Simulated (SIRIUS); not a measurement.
# YS (Fm-3m) in SIRIUS: reference runs, part 4 of 4

SIRIUS 7.12.0. The steps go on from the part before.

## Step 10: Single point, PBE (atoms moved at random)

The input, sirius.json:

```json
{
  "control": {
    "processing_unit": "cpu",
    "std_evp_solver_name": "lapack",
    "gen_evp_solver_name": "lapack",
    "verbosity": 2,
    "print_forces": true,
    "ortho_rf": true,
    "use_second_variation": true,
    "rmt_max": 3.0,
    "num_bands_to_print": 24,
    "save_wf": true
  },
  "parameters": {
    "electronic_structure_method": "full_potential_lapwlo",
    "xc_functionals": ["XC_GGA_X_PBE", "XC_GGA_C_PBE"],
    "core_relativity": "dirac",
    "valence_relativity": "iora",
    "num_fv_states": 26,
    "smearing": "fermi_dirac",
    "smearing_width": 0.0018374661,
    "pw_cutoff": 20,
    "gk_cutoff": 3.46,
    "lmax_apw": 10,
    "lmax_rho": 8,
    "lmax_pot": 8,
    "num_mag_dims": 0,
    "auto_rmt": 0,
    "ngridk": [8, 8, 8],
    "shiftk": [0, 0, 0],
    "num_dft_iter": 80,
    "energy_tol": 1e-07,
    "density_tol": 1e-05,
    "use_symmetry": true
  },
  "settings": {"tol_ne": 1e-10},
  "iterative_solver": {"type": "exact"},
  "mixer": {"type": "anderson", "beta": 0.5, "max_history": 8},
  "unit_cell": {
    "lattice_vectors": [[0.0, 5.1847470818, 5.1847470818], [5.1847470818, 0.0, 5.1847470818], [5.1847470818, 5.1847470818, 0.0]],
    "atom_types": ["S", "Y"],
    "atom_files": {"S": "S.json", "Y": "Y.json"},
    "atoms": {"S": [[-0.009857, 0.010125, 0.004289]], "Y": [[0.497945, 0.500903, 0.490317]]}
  }
}
```

The input, S.json:

```json
{
  "name": "sulphur",
  "symbol": "S",
  "number": 16,
  "mass": 32.065,
  "rmin": 1e-06,
  "rmt": 2.29,
  "nrmt": 800,
  "rinf": 13.52,
  "core": "1s2s",
  "valence": [
    {"basis": [{"enu": 0.14, "dme": 0, "n": 0, "auto": 0}, {"enu": 0.14, "dme": 1, "n": 0, "auto": 0}]},
    {"l": 0, "n": 1, "basis": [{"enu": 0.1034, "dme": 0, "n": 0, "auto": 0}]},
    {"l": 1, "n": 2, "basis": [{"enu": 0.24, "dme": 0, "n": 0, "auto": 0}]},
    {"l": 2, "n": 3, "basis": [{"enu": 0.24, "dme": 0, "n": 0, "auto": 0}]},
    {"l": 3, "n": 4, "basis": [{"enu": 0.24, "dme": 0, "n": 0, "auto": 0}]}
  ],
  "lo": [
    {
      "l": 0,
      "basis": [{"enu": 0.1034, "dme": 0, "n": 0, "auto": 0}, {"enu": 0.1034, "dme": 1, "n": 0, "auto": 0}]
    },
    {
      "l": 0,
      "basis": [{"enu": 0.1034, "dme": 1, "n": 0, "auto": 0}, {"enu": 0.1034, "dme": 2, "n": 0, "auto": 0}]
    },
    {
      "l": 0,
      "basis": [{"enu": 0.1034, "dme": 0, "n": 0, "auto": 0}, {"enu": 2.3917, "dme": 0, "n": 0, "auto": 0}]
    },
    {"l": 1, "basis": [{"enu": 0.24, "dme": 0, "n": 0, "auto": 0}, {"enu": 0.24, "dme": 1, "n": 0, "auto": 0}]},
    {
      "l": 1,
      "basis": [{"enu": -5.2482, "dme": 0, "n": 2, "auto": 1}, {"enu": -5.2482, "dme": 1, "n": 2, "auto": 1}]
    },
    {
      "l": 1,
      "basis": [{"enu": -5.2482, "dme": 1, "n": 2, "auto": 1}, {"enu": 0.24, "dme": 0, "n": 0, "auto": 0}]
    },
    {"l": 1, "basis": [{"enu": 0.24, "dme": 0, "n": 0, "auto": 0}, {"enu": 3.7487, "dme": 0, "n": 0, "auto": 0}]},
    {"l": 2, "basis": [{"enu": 0.24, "dme": 0, "n": 0, "auto": 0}, {"enu": 0.24, "dme": 1, "n": 0, "auto": 0}]},
    {"l": 2, "basis": [{"enu": 0.24, "dme": 1, "n": 0, "auto": 0}, {"enu": 0.24, "dme": 2, "n": 0, "auto": 0}]},
    {"l": 2, "basis": [{"enu": 0.24, "dme": 0, "n": 0, "auto": 0}, {"enu": 3.2148, "dme": 0, "n": 0, "auto": 0}]},
    {"l": 3, "basis": [{"enu": 0.24, "dme": 0, "n": 0, "auto": 0}, {"enu": 0.24, "dme": 1, "n": 0, "auto": 0}]}
  ],
  "free_atom": [... radial grid and density of the free atom, the start of the SCF ...]
}
```

The input, Y.json:

```json
{
  "name": "yttrium",
  "symbol": "Y",
  "number": 39,
  "mass": 88.90585,
  "rmin": 1e-06,
  "rmt": 2.54,
  "nrmt": 800,
  "rinf": 18.73,
  "core": "1s2s2p3s3p",
  "valence": [
    {"basis": [{"enu": 0.14, "dme": 0, "n": 0, "auto": 0}, {"enu": 0.14, "dme": 1, "n": 0, "auto": 0}]},
    {"l": 0, "n": 1, "basis": [{"enu": 0.24, "dme": 0, "n": 0, "auto": 0}]},
    {"l": 1, "n": 2, "basis": [{"enu": 0.24, "dme": 0, "n": 0, "auto": 0}]},
    {"l": 2, "n": 3, "basis": [{"enu": 0.24, "dme": 0, "n": 0, "auto": 0}]},
    {"l": 3, "n": 4, "basis": [{"enu": 0.24, "dme": 0, "n": 0, "auto": 0}]}
  ],
  "lo": [
    {"l": 0, "basis": [{"enu": 0.24, "dme": 0, "n": 0, "auto": 0}, {"enu": 0.24, "dme": 1, "n": 0, "auto": 0}]},
    {
      "l": 0,
      "basis": [{"enu": -1.4225, "dme": 0, "n": 4, "auto": 1}, {"enu": -1.4225, "dme": 1, "n": 4, "auto": 1}]
    },
    {
      "l": 0,
      "basis": [{"enu": -1.4225, "dme": 1, "n": 4, "auto": 1}, {"enu": 0.24, "dme": 0, "n": 0, "auto": 0}]
    },
    {"l": 0, "basis": [{"enu": 0.24, "dme": 0, "n": 0, "auto": 0}, {"enu": 2.72, "dme": 0, "n": 0, "auto": 0}]},
    {"l": 1, "basis": [{"enu": 0.24, "dme": 0, "n": 0, "auto": 0}, {"enu": 0.24, "dme": 1, "n": 0, "auto": 0}]},
    {
      "l": 1,
      "basis": [{"enu": -0.6889, "dme": 0, "n": 4, "auto": 1}, {"enu": -0.6889, "dme": 1, "n": 4, "auto": 1}]
    },
    {
      "l": 1,
      "basis": [{"enu": -0.6889, "dme": 1, "n": 4, "auto": 1}, {"enu": 0.24, "dme": 0, "n": 0, "auto": 0}]
    },
    {"l": 1, "basis": [{"enu": 0.24, "dme": 0, "n": 0, "auto": 0}, {"enu": 3.092, "dme": 0, "n": 0, "auto": 0}]},
    {"l": 2, "basis": [{"enu": 0.24, "dme": 0, "n": 0, "auto": 0}, {"enu": 0.24, "dme": 1, "n": 0, "auto": 0}]},
    {
      "l": 2,
      "basis": [{"enu": -5.2286, "dme": 0, "n": 3, "auto": 1}, {"enu": -5.2286, "dme": 1, "n": 3, "auto": 1}]
    },
    {
      "l": 2,
      "basis": [{"enu": -5.2286, "dme": 1, "n": 3, "auto": 1}, {"enu": 0.24, "dme": 0, "n": 0, "auto": 0}]
    },
    {"l": 2, "basis": [{"enu": 0.24, "dme": 0, "n": 0, "auto": 0}, {"enu": 3.464, "dme": 0, "n": 0, "auto": 0}]},
    {"l": 3, "basis": [{"enu": 0.24, "dme": 0, "n": 0, "auto": 0}, {"enu": 0.24, "dme": 1, "n": 0, "auto": 0}]},
    {"l": 3, "basis": [{"enu": 0.24, "dme": 0, "n": 0, "auto": 0}, {"enu": 2.937, "dme": 0, "n": 0, "auto": 0}]}
  ],
  "free_atom": [... radial grid and density of the free atom, the start of the SCF ...]
}
```

The input, sirius_start.json:

```json
{
  "control": {
    "processing_unit": "cpu",
    "std_evp_solver_name": "lapack",
    "gen_evp_solver_name": "lapack",
    "verbosity": 1,
    "print_forces": false,
    "ortho_rf": true,
    "use_second_variation": true,
    "rmt_max": 3.0,
    "num_bands_to_print": 24,
    "save_wf": false
  },
  "parameters": {
    "electronic_structure_method": "full_potential_lapwlo",
    "xc_functionals": ["XC_LDA_X", "XC_LDA_C_PW"],
    "core_relativity": "dirac",
    "valence_relativity": "iora",
    "num_fv_states": 26,
    "smearing": "fermi_dirac",
    "smearing_width": 0.0055123983,
    "pw_cutoff": 20,
    "gk_cutoff": 2.77,
    "lmax_apw": 10,
    "lmax_rho": 8,
    "lmax_pot": 8,
    "num_mag_dims": 0,
    "auto_rmt": 0,
    "ngridk": [3, 3, 3],
    "shiftk": [0, 0, 0],
    "num_dft_iter": 30,
    "energy_tol": 0.01,
    "density_tol": 0.05,
    "use_symmetry": true
  },
  "settings": {"tol_ne": 1e-10},
  "iterative_solver": {"type": "exact"},
  "mixer": {"type": "anderson", "beta": 0.5, "max_history": 8},
  "unit_cell": {
    "lattice_vectors": [[0.0, 5.1847470818, 5.1847470818], [5.1847470818, 0.0, 5.1847470818], [5.1847470818, 5.1847470818, 0.0]],
    "atom_types": ["S", "Y"],
    "atom_files": {"S": "S.json", "Y": "Y.json"},
    "atoms": {"S": [[-0.009857, 0.010125, 0.004289]], "Y": [[0.497945, 0.500903, 0.490317]]}
  }
}
```

Potentials or basis: all-electron FP-LAPW, apw+lo standard.

The run is started by

```sh
$ OMP_NUM_THREADS=1 sirius.scf --input=sirius_start.json --output=start.json
$ OMP_NUM_THREADS=1 sirius.scf --input=sirius.json --output=output.json --task=1
```

Log:

```text
[info] SIRIUS version : 7.12.0
[info] number of MPI ranks           : 1
[info] MPI grid                      : 1 1
[info] maximum number of OMP threads : 1
[fft] FFT context for density and potential
[fft] =====================================
[fft]   plane wave cutoff                     : 20
[fft]   grid size                             : 50 50 50   total : 125000
[fft]   grid limits                           : -24 25   -24 25   -24 25
[fft]   number of G-vectors within the cutoff : 37509
[fft]   number of G-shells                    : 1003
[fft] FFT context for coarse grid
[fft] =====================================
[fft]   plane wave cutoff                     : 6.92
[fft]   grid size                             : 20 20 20   total : 8000
[fft]   grid limits                           : -9 10   -9 10   -9 10
[fft]   number of G-vectors within the cutoff : 1471
[fft]   number of G-shells                    : 60
[unit cell] lattice vectors
[unit cell]   a1 :       0.0000000000      5.1847470818      5.1847470818
[unit cell]   a2 :       5.1847470818      0.0000000000      5.1847470818
[unit cell]   a3 :       5.1847470818      5.1847470818      0.0000000000
[unit cell] reciprocal lattice vectors
[unit cell]   b1 :      -0.6059297790      0.6059297790      0.6059297790
[unit cell]   b2 :       0.6059297790     -0.6059297790      0.6059297790
[unit cell]   b3 :       0.6059297790      0.6059297790     -0.6059297790
[unit cell] unit cell volume :       278.74861818 [a.u.^3]
[unit cell] 1/sqrt(omega)    :         0.05989542
[unit cell] MT volume        :       118.94510866 (42.67%)
[unit cell] IT volume        :       159.80350952 (57.33%)
[unit cell] number of atom types : 2
[unit cell] type id : 0 symbol :  S mt_radius :   2.290000 num_atoms : 1
[unit cell] type id : 1 symbol :  Y mt_radius :   2.540000 num_atoms : 1
[unit cell] total number of atoms : 2
[unit cell] number of symmetry classes : 2
[unit cell] atom id  type id  class id             position                      vector_field
[unit cell] ------------------------------------------------------------------------------------------
[unit cell]      0        0        0     -0.00986   0.01013   0.00429      0.00000   0.00000   0.00000
[unit cell]      1        1        1      0.49795   0.50090   0.49032      0.00000   0.00000   0.00000
[unit cell] atom id         position (Cartesian, a.u.)
[unit cell] ---------------------------------------------
[unit cell]      0       0.074733   -0.028869    0.001390
[unit cell]      1       5.139225    5.123889    5.178774
[unit cell] class id : 0 atom id : 0
[unit cell] class id : 1 atom id : 1
[... 573 lines left out ...]
[diagonalize] ik:  259   -5.252598   -5.252597   -5.252580   -5.055536   -5.055531   -5.055442   -5.055438   -5.055438   -1.266923   -0.546893   -0.531956   -0.531882   -0.182305    0.064181    0.132058    0.132135    0.400198    0.425290    0.428165    0.428337    0.538735    0.542164    0.560945    0.562993
[generate_core_charge_density] atom class : 0
[generate_core_charge_density]   n,l,k : 1 0 1  energy :         -87.91751906
[generate_core_charge_density]   n,l,k : 2 0 1  energy :          -7.28198443
[generate_core_charge_density] atom class : 1
[generate_core_charge_density]   n,l,k : 1 0 1  energy :        -619.14202940
[generate_core_charge_density]   n,l,k : 2 0 1  energy :         -84.40644924
[generate_core_charge_density]   n,l,k : 2 1 1  energy :         -77.00626467
[generate_core_charge_density]   n,l,k : 2 1 2  energy :         -74.18522126
[generate_core_charge_density]   n,l,k : 3 0 1  energy :         -13.05538800
[generate_core_charge_density]   n,l,k : 3 1 1  energy :         -10.33313469
[generate_core_charge_density]   n,l,k : 3 1 2  energy :          -9.89213614
[find] Total energy                   :   -3785.05657553 (Ha),   -7570.11315107 (Ry)
[... 20 lines left out ...]
[find] valence_eval_sum               :     -86.83413966
[find] core_eval_sum                  :   -2134.30039369
[find] kinetic energy                 :    3893.47009623
[find] enuc                           :   -4573.86613372
[find] <rho|V^{XC}>                   :    -176.23522123
[find] <rho|E^{XC}>                   :    -135.47585264
[find] <mag|B^{XC}>                   :       0.00000000
[find] <rho|V^{H}>                    :   -5938.36940813
[find] smearing (-TS)                 :      -0.00035757
[find] SCF correction                 :       0.00001479
[find] Total energy                   :   -3785.05657940 (Ha),   -7570.11315879 (Ry)
[find] Free energy (E-TS)             :   -3785.05693697 (Ha),   -7570.11387393 (Ry)
[find] band gap (eV)                  :       0.00000000
[find] Efermi                         :       0.33433923
[find] iteration : 6, RMS (target) : 6.5739e-06 (1.0000e-05) , energy difference (target) : 1.8541e-08 (1.0000e-07)
[find] converged after 7 SCF iterations!
[find] Charges and magnetic moments
[find] --------------------------------------------------------------------------------
[find] atom      charge    core leakage
[find] --------------------------------------------------------------------------------
[find]    0   14.950528    3.049079e-06
[find]    1   36.788761    1.217498e-07
[find] total core leakage    : 3.17082919e-06
[find] interstitial charge   : 3.260707
[find] total charge          : 54.999996
[find] Energy
[find] --------------------------------------------------------------------------------
[find] valence_eval_sum               :     -86.83413966
[find] core_eval_sum                  :   -2134.30039369
[find] kinetic energy                 :    3893.47009623
[find] enuc                           :   -4573.86613372
[find] <rho|V^{XC}>                   :    -176.23522123
[find] <rho|E^{XC}>                   :    -135.47585264
[find] <mag|B^{XC}>                   :       0.00000000
[find] <rho|V^{H}>                    :   -5938.36940813
[find] smearing (-TS)                 :      -0.00035757
[find] SCF correction                 :       0.00001479
[find] Total energy                   :   -3785.05657940 (Ha),   -7570.11315879 (Ry)
[find] Free energy (E-TS)             :   -3785.05693697 (Ha),   -7570.11387393 (Ry)
[find] band gap (eV)                  :       0.00000000
[find] Efermi                         :       0.33433923
[ground_state]
[ground_state] ==== total Forces in Ha/bohr =====
[ground_state] atom:    0, force:      -0.0093197     -0.0024323     -0.0005588
[ground_state] atom:    1, force:       0.0093658      0.0024447      0.0005616
[ground_state] ==== contribution from density =====
[ground_state] atom:    0, force:      -0.0120125     -0.0031603     -0.0007270
[ground_state] atom:    1, force:      -0.0249437     -0.0065560     -0.0015068
[ground_state] ==== contribution from Hartree potential =====
[ground_state] atom:    0, force:      -0.0031809     -0.0008224     -0.0001886
[ground_state] atom:    1, force:       0.0355882      0.0093093      0.0021391
[ground_state] ==== contribution from IBS =====
[ground_state] atom:    0, force:       0.0058737      0.0015504      0.0003568
[ground_state] atom:    1, force:      -0.0012788     -0.0003086     -0.0000707
```

Wall time 3.2 min (1 thread of Arm Neoverse V1, shared host); peak memory 1 GiB.

What came out:

```
Free energy                                       : -102996.6463 eV
Largest force                                     : 0.499 eV/Å
Band gap on the k mesh                            : none (metal or under the smearing width)
All electrons inside the program's atomic spheres : Y 36.79; S 14.95 (radii S 2.29, Y 2.54 bohr)
```

Forces on the atoms (eV/Å):
```
Y    0.482  0.126  0.029
S   -0.479 -0.125 -0.029
```

## Step 11: Overview

```tsv
task	cell	reference energy of the basis	start of the SCF	gap on the mesh (eV)
single point	as given	0.34 Ha	LDA density	none
equation of state	as given	-	-	-
single point	atoms moved at random	0.34 Ha	LDA density	none
```

Alike in all rows: level PBE; potentials or basis all-electron FP-LAPW, apw+lo standard; no spin polarisation; k mesh 8 × 8 × 8; cutoff (eV) 163; smearing fermi-dirac 0.05 eV.

Compare energies only between runs with the same functional and basis.
